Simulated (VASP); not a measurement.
Set up this calculation in VASP 6.6.1, as the native input.

| Item | Value |
| --- | --- |
| Task | relaxation of cell and atoms |
| Functional | PBE |
| Potentials or basis | VASP PAW PBE potentials, release 64 (Ti_sv, Al) |
| Cutoff | 600 eV |
| k mesh | 6 × 6 × 6 |
| Occupations | gaussian, width 0.1 eV |
| Spin | no spin polarisation |
| Dipole correction | no |
| Further INCAR settings | ALGO = Fast; EDIFF = 1e-06; IBRION = 2; EDIFFG = -0.05; NSW = 100; ISIF = 3 |

The structure of TiAl2 lies in POSCAR:

```
TiAl2
1.0
    1.9795500000     -6.0472000000      0.0000000000
    1.9795500000      6.0472000000      0.0000000000
    0.0000000000      0.0000000000      4.0315000000
Ti Al
2 4
Direct
    0.6490000000      0.3510000000      0.0000000000
    0.3510000000      0.6490000000      0.0000000000
    0.0000000000      0.0000000000      0.0000000000
    0.8240000000      0.1760000000      0.5000000000
    0.1760000000      0.8240000000      0.5000000000
    0.5000000000      0.5000000000      0.5000000000
```

These files were run (other wordings do the same):

INCAR

```
SYSTEM = TiAl2
  PREC = Accurate
  ENCUT = 600
  EDIFF = 1E-6
  ISMEAR = 0
  SIGMA = 0.1
  LREAL = .False.
  LASPH = .True.
  NELM = 100
  ALGO = Fast
  ISIF = 3
  LWAVE = .False.
  LCHARG = .False.
  GGA = PE
  IBRION = 2
  NSW = 100
  EDIFFG = -0.05
```

KPOINTS

```
Automatic mesh
0
Gamma
  6 6 6
  0 0 0
```

Potentials or basis: VASP PAW PBE potentials, release 64 (Ti_sv, Al).

Command:

```console
$ cat potpaw_PBE.64/Ti_sv/POTCAR potpaw_PBE.64/Al/POTCAR > POTCAR
$ mpirun -np 1 vasp_std > vasp.out
```

Results of the run:

| Quantity | Value |
| --- | --- |
| Relaxed volume | 15.96 Å³/atom |
| Relaxed cell | a = 6.378 Å, b = 6.378 Å, c = 4.017 Å, α = 90.00°, β = 90.00°, γ = 144.12° |
| Space group after relaxing (to 0.05 Å) | Cmmm (No. 65) |
| Energy gained by relaxing | 14.9 meV/atom |
| Ionic steps | 6 |
| Pressure after relaxing | 0.0 GPa |
| Largest force after relaxing | 0.015 eV/Å |
| Band gap on the k mesh | none (metal or under the smearing width) |

Caveat: the relaxation stopped at a loose force limit of 0.05 eV/Å, so its end isn't a converged minimum.

It took 29 min on 1 thread of Intel(R) Xeon(R) 6975P-C (Granite Rapids) (shared host), peak memory 0.4 GiB.
